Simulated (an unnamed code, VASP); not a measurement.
# Two plane-wave programs on SiRu

The input INCAR:

```
PREC = Accurate
ENCUT = 520
EDIFF = 1E-6
ISMEAR = 0
SIGMA = 0.15
LREAL = F
LASPH = T
NELM = 100
ALGO = Fast
ISIF = 2
LWAVE = F
LCHARG = F
NBANDS = 16
```

KPOINTS

```
Automatic mesh
0
Gamma
  16 16 16
```

Contents of POSCAR:

```
SiRu
1.0
    2.9161240700      0.0000000000      0.0000000000
    0.0000000000      2.9161240700      0.0000000000
    0.0000000000      0.0000000000      2.9161240700
Si Ru
1 1
Direct
    0.5000000000      0.5000000000      0.5000000000
    0.0000000000      0.0000000000      0.0000000000
```

Input for the unnamed code:

```yaml
crystal:
  lattice:
    - [2.91612407, 0.0, 0.0]
    - [0.0, 2.91612407, 0.0]
    - [0.0, 0.0, 2.91612407]
  atoms:
    - { symbol: Si, position: [0.5, 0.5, 0.5] }
    - { symbol: Ru, position: [0.0, 0.0, 0.0] }
basis:
  ecutwfc: 420
kpoints:
  mp_grid: { grid: [16, 16, 16] }
hamiltonian:
  xc: lda
scf:
  occupations: { method: gaussian, width: 0.15 }
output:
  forces: true
  stress: true
  eigenvalues: true
```

The cell comes from a database or a generator and needn't be the stable form of this composition.

Alike in both runs: task single point; functional LDA; k mesh 16 × 16 × 16; occupations gaussian, width 0.15 eV; no spin polarisation.

|  | VASP | unnamed code |
| --- | --- | --- |
| version | VASP 6.6.1 | unnamed code |
| potentials or method | VASP PAW LDA potentials, release 64 (Si, Ru_pv) | scalar-relativistic, plane waves, PAW |
| plane-wave cutoff (eV) | 520 | 420 |
| valence electrons in the cell | 18 | 20 |

The unnamed code gave:

```
gap on the k mesh at the Fermi level (eV) : none
pressure (GPa)                            : -6.3
```

Question: Estimate VASP's values.

Answer: gap on the k mesh at the Fermi level (eV): none; pressure (GPa): -5.7.

A gap of «none» marks a metal or a gap that the smearing closes. The two sets of potentials don't hold the same shells in valence.
